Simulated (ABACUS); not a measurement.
A run of ABACUS 3.10.1:

The input INPUT:

```
INPUT_PARAMETERS
suffix              In2Te3
calculation         nscf
basis_type          pw
pseudo_dir          ./
symmetry            -1
dft_functional      pz
ecutwfc             40.0
pseudo_rcut         10
nspin               1
nbands              33
ks_solver           dav
smearing_method     fd
smearing_sigma      0.00367493
scf_thr             1e-08
scf_nmax            100
mixing_type         broyden
mixing_beta         0.7
ecutrho             320.0
init_chg            file
pw_diag_thr         1e-07
out_band            1
kpar                4
```

STRU

```
ATOMIC_SPECIES
Te 127.6000 te_lda_v1.uspp.F.UPF
In 114.8180 in_lda_v1.4.uspp.F.UPF

LATTICE_CONSTANT
1.8897261246

LATTICE_VECTORS
-2.2370915000 6.7067840950 3.2243583100
2.2370915000 -6.7067840950 3.2243583100
2.2370915000 6.7067840950 -3.2243583100

ATOMIC_POSITIONS
Direct

Te
0.0
3
0.3709840000 0.0234335000 0.3475505000 1 1 1
0.6758830000 0.0234335000 0.6524495000 1 1 1
0.9731835000 0.9731835000 0.0000000000 1 1 1

In
0.0
2
0.0787470000 0.2400540000 0.8386930000 1 1 1
0.4013610000 0.2400540000 0.1613070000 1 1 1
```

The input KPT:

```
K_POINTS
16
Line
0.00000000 0.00000000 0.00000000 6 // G
0.27781499 -0.27781499 -0.27781499 6 // X
0.08559770 -0.47003227 -0.08559770 6 // L
0.00000000 -0.50000000 0.00000000 6 // T
-0.25000000 -0.25000000 -0.25000000 6 // W
0.00000000 0.00000000 -0.50000000 6 // R
-0.27781499 0.27781499 -0.72218501 6 // X1
-0.50000000 0.50000000 -0.50000000 6 // Z
0.00000000 0.00000000 0.00000000 6 // G
-0.30778272 -0.30778272 0.30778272 6 // Y
-0.50000000 0.00000000 0.00000000 6 // S
-0.25000000 -0.25000000 -0.25000000 1 // W
-0.08559770 -0.52996773 0.08559770 6 // L1
-0.30778272 -0.30778272 0.30778272 1 // Y
-0.69221728 0.30778272 -0.30778272 6 // Y1
-0.50000000 0.50000000 -0.50000000 1 // Z
```

Potentials or basis: GBRV ultrasoft 1.5 LDA, plane waves.

Command:

```console
$ OMP_NUM_THREADS=1 mpirun -np 4 abacus > log
```

Hardware: 4 MPI ranks on Intel(R) Xeon(R) Platinum 8259CL CPU @ 2.50GHz (Skylake/Cascade Lake) (shared host).

How long does it take, and how much memory?

Run time: 110 s on 4 MPI ranks on Intel(R) Xeon(R) Platinum 8259CL CPU @ 2.50GHz (Skylake/Cascade Lake) (shared host), peak memory 2.4 GiB a rank. Counts: scf iterations 1, k points 81, bands 33, ranks 4.
